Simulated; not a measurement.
**ZrS: a faulty run and its cure**

Someone meant to compute ZrS with PBE, plane waves and PAW and wrote this input.

```yaml
crystal:
  lattice:
    - [0.0, 1.389089625, 1.389089625]
    - [1.389089625, 0.0, 1.389089625]
    - [1.389089625, 1.389089625, 0.0]
  atoms:
    - { symbol: Zr, position: [0.0, 0.0, 0.0] }
    - { symbol: S, position: [0.5, 0.5, 0.5] }
basis:
  ecutwfc: 420
kpoints:
  mp_grid: { grid: [14, 14, 14] }
hamiltonian:
  xc: pbe
scf:
  occupations: { method: gaussian, width: 0.1 }
  max_iter: 97
output:
  forces: true
  stress: true
  eigenvalues: true
```

Command:

```bash
dft run input.yaml --threads 1 --pin off --max-ram 2560MiB --backend cpu --events-out ev --progress --plain --runs-dir out
```

The program printed (HF is the Harris–Foulkes energy, dr2 the density residual in eV):

```text
Crystal: 2 atoms, lattice volume = 5.361 Å³
Basis set: ecut = 420 eV, 113 PW (Γ), exchange–correlation on 30×30×30 points (8 copies of the dense FFT grid, shifted against one another)
Bands: 13, of which v1, the nominal top of the filled ones, is band 9 counted from 1 (8 counted from 0)
Symmetry: 48 space group operations
Space group: Fm-3m (ITA 225), of the structure as read, at distance tolerance 1.8e-5 Å
k-points: 104 of 2744
Initial density: superposition of atomic densities, corrected by the library's trained network
SCF iter   1: HF=-4927.247479 eV  Δρ=2.61e0  dr2=7.76e1
SCF iter   2: HF=-4904.649307 eV  Δρ=3.38e-1  dr2=2.30e0
automatic band count: the SCF goes on with 17 bands, as 13 were too few: the levels above may hold too much charge
SCF iter   3: HF=-4903.427473 eV  Δρ=1.07e-1  dr2=2.45e-1
SCF iter   4: HF=-4903.351640 eV  Δρ=2.01e-2  dr2=4.28e-3
SCF iter   5: HF=-4903.352870 eV  Δρ=2.45e-3  dr2=7.21e-5
SCF iter   6: HF=-4903.352942 eV  Δρ=1.73e-4  dr2=4.77e-7
SCF iter   7: HF=-4903.353295 eV  Δρ=5.48e-5  dr2=4.40e-8
SCF iter   8: F=-4903.353295 eV  HF=-4903.353295 eV  Δρ=9.30e-6  dr2=1.06e-9
SCF 1 converged in 8 iterations: F = -4903.353295 eV  dr2 = 1.06e-9
SCF converged after 8 iterations
Free energy (F): -4903.353295 eV
E sigma→0 (E₀):  -4903.351846 eV
Entropy (-TS):   -0.002897 eV (-1.449 meV/atom)
Fermi energy:    92.651111 eV
--- Forces (eV/Å), atoms counted from 1 ---
  atom   1  Zr    -0.00000000     0.00000000     0.00000000
  atom   2  S      0.00000000    -0.00000000    -0.00000000
--- Stress (GPa, compression-positive) ---
     9607.184954      -0.000000       0.000000
        0.000000    9607.184954      -0.000000
       -0.000000       0.000000    9607.184954
  P = ⅓ Tr σ = 9607.1850 GPa (96071.850 kbar)
```

**Question.** Which fault does the input hold?
A. Too few SCF iterations allowed
B. An SCF threshold too tight for the iterations allowed
C. Lattice vectors converted from bohr twice
D. A cutoff meant in rydberg typed as eV
E. A total moment locked at a wrong value

**Answer.** C. Every length is 0.529 of its true value, so the cell is crushed to 15 % of its volume. The cure is the vectors in angstrom.

Mended input, as a difference (which also takes the iteration limit of the reference run):

```diff
 crystal:
   lattice:
-    - [0.0, 1.389089625, 1.389089625]
-    - [1.389089625, 0.0, 1.389089625]
-    - [1.389089625, 1.389089625, 0.0]
+    - [0.0, 2.625, 2.625]
+    - [2.625, 0.0, 2.625]
+    - [2.625, 2.625, 0.0]
 scf:
-  max_iter: 97
```

The mended run converges, with a pressure of -1.62 GPa, no gap. The faulty run's energy lay 92.66 eV per atom higher.

The mended run took 2.4 s on 1 thread of Intel(R) Xeon(R) 6975P-C (Granite Rapids) (shared host), peak memory 0.39 GiB.